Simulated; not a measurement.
ScF3 (started from an entry of an open crystallographic database), relaxed with r2SCAN in a PAW code: space group Pm-3m (No. 221), cubic; a = 4.030 Å in the conventional setting, 16.36 Å³ an atom. Around Sc lie 6 F at 2.01 Å; around F lie 2 Sc at 2.01 Å. The primitive cell holds 4 atoms in 65.44 Å³. The values are computed, spin-unpolarised, and not measurements.

Computed values: PBE gives a gap of 6.28 eV and PBE0 (25 % exact exchange) 9.59 eV; one over PBE's mean ε∞ is 0.447. HSE06 (4×4×4) gives a least gap of 8.80 eV and a least direct gap of 9.31 eV. r2SCAN's ε∞ is 2.12. PBEsol's static dielectric constant, on its own cell and averaged over directions, is 8.3.

Q: What is the density?

A: The cell holds 1 Sc, 3 F: M = 1×44.956 + 3×18.998 = 101.95 u in V = 65.44 Å³. ρ = 1.66054 × M/V = 1.66054 × 101.95/65.44 = 2.587 g/cm³, for the static r2SCAN lattice.

Q: Taking the gap as linear in the share of unscreened exchange, estimate the gap of the hybrid whose share is 1/ε∞.

A: The slope is (9.59 − 6.28)/0.25 = 13.24 eV per unit share, so E_g ≈ 6.28 + 13.24 × 0.447 = 12.20 eV. The run with that share gives 12.36 eV (4×4×4 mesh), +0.16 eV from the straight line.

Q: At what wavelength does absorption set in by HSE06, excitons left aside?

A: λ = 1239.84 eV nm/E: 141 nm for the least gap, where it needs phonons and is weak, and 133 nm for direct transitions. That lies in the ultraviolet, so by this gap the crystal is transparent to visible light.

Q: What refractive index and reflectivity at normal incidence follow, below the gap and above the phonons?

A: n = √2.12 = 1.456; R = ((n − 1)/(n + 1))² = (0.456/2.456)² = 3.4 % a face.

Q: As a gate dielectric 5 nm thick, what equivalent oxide thickness and capacitance would it have, with 3.9 for amorphous SiO₂?

A: EOT = t × 3.9/κ = 5 × 3.9/8.3 = 2.35 nm; C/A = ε₀κ/t = 8.854 × 8.3/5 = 14.7 fF/µm². This takes the ideal crystal's mean κ, without interface layers.

The meshes of the hybrids are coarse, so their gaps aren't converged to the digits shown.

Timing: 11 timed runs behind this needed 1.6 to 68 s of wall time each (median 33 s), on 2 threads (processor not recorded). For example: PBE band structure (4 atoms), 2.4 s; PBEsol relaxation (4 atoms), 6.7 s; r2SCAN relaxation (4 atoms), 11 s; PBE0 single point (4 atoms), 35 s; HSE06 single point (4 atoms), 39 s; PBEsol phonon run, 49 s. Launch command: `dft run input.yaml --threads 2 --pin off --max-ram 2211MiB --backend cpu --events-out ev --progress --plain --runs-dir out`. Each time covers all that its run computed. The program was a development build.
